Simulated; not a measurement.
# SiO2: the cost of one run

Computed with an electronic-structure code (DFT r2SCAN, scalar-relativistic, plane waves, PAW, unless a step's input says otherwise).

2 further runs of the same task are left out: 2 set aside as unsound or not needed.

### Step 1. Starting point

Symmetry: P4_2/mnm, No. 136, tetragonal system. Conventional cell: a = 4.185 Å, b = 4.185 Å, c = 2.669 Å, α = 90.00°, β = 90.00°, γ = 90.00°. Si (site symmetry mmm) has 6 O at 1.76 to 1.81 Å as nearest neighbours. O (site symmetry m2m) has 3 Si at 1.76 to 1.81 Å as nearest neighbours.

As a file:

```cif
data_structure
_symmetry_space_group_name_H-M 'P 1'
_symmetry_Int_Tables_number 1
_cell_length_a 4.1854
_cell_length_b 4.1854
_cell_length_c 2.6687
_cell_angle_alpha 90.000
_cell_angle_beta 90.000
_cell_angle_gamma 90.000
_cell_volume 46.75
loop_
_atom_site_label
_atom_site_type_symbol
_atom_site_fract_x
_atom_site_fract_y
_atom_site_fract_z
_atom_site_occupancy
Si1 Si 0.50000 0.50000 0.50000 1
Si2 Si 0.00000 0.00000 0.00000 1
O1 O 0.69389 0.69389 0.00000 1
O2 O 0.19389 0.80611 0.50000 1
O3 O 0.30611 0.30611 0.00000 1
O4 O 0.80611 0.19389 0.50000 1
```

It goes back to an entry of the Materials Project, which need not be the stable form.

This cell was relaxed beforehand with the same method: volume 7.79 Å³/atom, gap on the mesh 6.51 eV.

### Step 2. Zero of energy

Reference values: F = -3559.3370 eV; pressure -0.01 GPa; largest force 0.002 eV/Å; gap on the mesh 6.51 eV. It was computed beforehand with the settings of the runs below.

### Step 3. Breaking the symmetry

Atom 5 moved 0.06 Å. Displacements in the unstrained cell, with the mean shift removed:

```tsv
atom	ux (Å)	uy (Å)	uz (Å)
Si1	-0.007	0.005	0.006
Si2	-0.007	0.005	0.006
O3	-0.007	0.005	0.006
O4	-0.007	0.005	0.006
O5	0.033	-0.026	-0.028
O6	-0.007	0.005	0.006
```

### Step 4. Single point of the disturbed structure

Contents of input.yaml:

```yaml
crystal:
  lattice:
    - [4.1854060782, 0.0, 0.0]
    - [0.0, 4.1854060782, 0.0]
    - [0.0, 0.0, 2.6687449776]
  atoms:
    - { symbol: Si, position: [0.4984343665, 0.5012189944, 0.5020873081] }
    - { symbol: Si, position: [-0.0015656335, 0.0012189944, 0.0020873081] }
    - { symbol: O, position: [0.692319568, 0.6951041959, 0.0020873081] }
    - { symbol: O, position: [0.192319568, 0.8073337929, 0.5020873081] }
    - { symbol: O, position: [0.3139429658, 0.3000198266, -0.0104365403] }
    - { symbol: O, position: [0.804549165, 0.1951041959, 0.5020873081] }
basis:
  ecutwfc: 500
kpoints:
  mp_grid: { grid: [6, 6, 8] }
hamiltonian:
  xc: r2scan
scf:
  occupations: { method: gaussian, width: 0.05 }
output:
  forces: true
  stress: true
  eigenvalues: true
```

Launch:

```bash
> dft run input.yaml --threads 1 --pin off --max-ram 2560MiB --backend cpu --events-out ev --progress --plain --runs-dir out
```

Q: Estimate wall time and peak memory on 1 thread of Intel Xeon at 2.50GHz (Skylake/Cascade Lake), shared host.

About 56 s, with a peak of 0.54 GiB.
